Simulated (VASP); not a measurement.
The system is Be2B.

```xyz
3
Lattice="0.0000 2.2869 2.2869 2.2869 0.0000 2.2869 2.2869 2.2869 0.0000" Properties=species:S:1:pos:R:3 pbc="T T T"
Be    3.4303    3.4303    3.4303
Be    1.1434    1.1434    1.1434
B     0.0000    0.0000    0.0000
```

The cell comes from a database or a generator and needn't be the stable form of this composition.

Program: VASP 6.6.1. Alike in all runs: level r2SCAN; potentials or basis VASP PAW PBE potentials, release 64 (Be, B); cell as given; k mesh 15 × 15 × 15; cutoff (eV) 520. Hardware: 1 thread of Intel(R) Xeon(R) Platinum 8259CL CPU @ 2.50GHz (Skylake/Cascade Lake) (shared host).

Problem. Order these runs on this cell by their wall time, lowest first.
A. task single point; spin collinear, typed start; smearing tetrahedron
B. task single point; spin off; smearing fermi-dirac 0.03 eV
C. task electric field gradients; spin off; smearing fermi-dirac 0.03 eV

Solution. B (36 s), C (74 s), A (180 s).
